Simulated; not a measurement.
What DFT gives for Li$_{3}$BrO

```yaml
crystal:
  lattice:
    - [4.05790, 0.00000, 0.00000]
    - [0.00000, 4.05790, 0.00000]
    - [0.00000, 0.00000, 4.05790]
  atoms:
    - { symbol: Li, position: [0.50000, 0.00000, 0.00000] }
    - { symbol: Li, position: [0.00000, 0.50000, 0.00000] }
    - { symbol: Li, position: [0.00000, 0.00000, 0.50000] }
    - { symbol: Br, position: [0.50000, 0.50000, 0.50000] }
    - { symbol: O, position: [0.00000, 0.00000, 0.00000] }
```

Level: r2SCAN, no spin polarisation; 500 eV; 6×6×6 Γ-centred mesh; fermi-dirac occupations (width 0.1 eV); the program, fixed geometry.

Metal or insulator? Give the gap.

The gap is 4.86 eV, indirect (the least direct gap found is 5.07 eV).

Are the atoms at rest?

The forces vanish by the symmetry of the sites.

Which element gives electrons and which takes them?

Bader charges in e: Li +0.90, Br -0.95, O -1.74. In the mean Li gives up most and O takes most.

What is the formation energy?

-1.83 eV an atom against the elements' usual phases (free molecules for gases, crystals otherwise, with no correction for O₂ or N₂), so it is bound against them; other compounds may still compete. Relaxing would lower it.

Origin: a database entry at a rescaled volume.

The run behind this (5 atoms in its input) needed 32 s of wall time on one thread (processor not recorded). The program was a development build.
